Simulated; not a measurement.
TiMo: the effect of target pressure

Crystal: TiMo.

```
Mo Ti
1.0
     1.59357   -2.36042    0.00000
     1.59357    2.36042    0.00000
     0.00000    0.00000    4.25072
Mo Ti
1 1
Cartesian
  0.0000 0.0000 0.0000
  1.5936 0.0000 2.1254
```

The cell comes from a database or a generator and needn't be the stable form of this composition.

Alike in all runs:

| Quantity | Value |
| --- | --- |
| Program | unnamed code |
| Task | relaxation of cell and atoms |
| Functional | PBEsol |
| Potentials or basis | all-electron LAPW, scalar-relativistic |
| Basis error allowed | 0.001 eV/atom |
| k mesh | 10 × 10 × 6 |
| Occupations | fermi-dirac, width 0.05 eV |
| Spin | no spin polarisation |

Each run relaxes the cell or the atoms first.

| target pressure | relaxed volume (Å³/atom) |
| --- | --- |
| 0 GPa | 15.40 |
| 5 GPa | ? |
| 10 GPa | 14.67 |
| 20 GPa | 14.08 |
| 30 GPa | 13.58 |

Q: What does the run with target pressure 5 GPa give?

A: Relaxed volume 15.01 Å³/atom.

Worked out: In Murnaghan's law V^(-B') rises as a straight line in P. The other rows fit best with B' = 3.6, V0 = 15.40 Å³/atom and B0 = 189 GPa, which gives 15.02 Å³/atom at 5 GPa, against the run's 15.01.

Caveats: the volume moved by over 15 % (some runs).

Run times: 5 timed runs behind this (PBEsol cell relaxation; inputs of 2 atoms) needed 3.1 to 4.7 min of wall time each (median 4.2 min), on one thread of Intel Xeon at 2.5 GHz (Skylake/Cascade Lake). Launch command: `dft run input.yaml --threads 1 --pin off --max-ram 3072MiB --backend cpu --events-out ev --progress --plain --runs-dir out`. The hosts were shared with other jobs. The program was a development build.
